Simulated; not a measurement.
# Ti: stiffness from a series of strains

```yaml
crystal:
  lattice:
    - [2.95000, 0.00000, 0.00000]
    - [-1.47500, 2.55477, 0.00000]
    - [0.00000, 0.00000, 4.68600]
  atoms:
    - { symbol: Ti, position: [0.33333, 0.66667, 0.25000] }
    - { symbol: Ti, position: [0.66667, 0.33333, 0.75000] }
```

Atom numbers follow the list: Ti1, Ti2.

The cell is COD entry 9008517, as deposited and not checked against the literature; nothing was relaxed.

Computed with an electronic-structure code, DFT, PBE, all-electron LAPW, scalar-relativistic.

Settings: a Γ-centred 13×13×7 k mesh, Fermi–Dirac smearing of 0.08 eV, basis error target 0.5 meV/atom, no spin polarisation.

The strain is applied along the Cartesian axes of the cell as listed (the other components stay zero). Fractional coordinates are held (clamped ions).

σ is the change of stress from the unstrained cell, whose pressure is -1.58 GPa (positive in compression); in σ tension is positive, so slopes are stress–strain coefficients at that pressure. In a metal the k mesh adds noise.

Only quantities that a quadratic follows smoothly over the whole series are listed; rougher ones are left out.

```csv
εxx = εyy,σzz (GPa),σxx (GPa)
-0.0300,-4.84,-8.29
-0.0200,-3.08,-5.31
-0.0100,-1.47,-2.55
0.0000,0.00,0.00
0.0100,1.34,2.35
0.0300,3.71,6.46
```

(1) Fit the series and read off the stiffness at zero strain.

(2) One run, at εxx = εyy = 0.0200, is withheld. Predict its row.

Answers

(1) Least-squares fits y = p0 + p1 x + p2 x² to the rows give σzz (GPa): p1 = 142, p2 = -630; σxx (GPa): p1 = 246, p2 = -1000. So C13 + C23 = 142 GPa and C11 + C12 = 246 GPa, for these axes.

(2) The fits give 2.59, 4.51; the run gave 2.57, 4.50.

Timing: 7 timed runs behind this (inputs of 2 atoms) needed 6.5 to 16 s of wall time each (median 13 s), on one thread of Intel Xeon 6975P-C (Granite Rapids) or Intel Xeon Platinum 8259CL (Skylake/Cascade Lake), where recorded. Launch command of the longest: `dft run input.yaml --threads 1 --pin off --max-ram 3072MiB --backend cpu --events-out ev --progress --plain --runs-dir out`. Some hosts were shared, and the program was a development build.
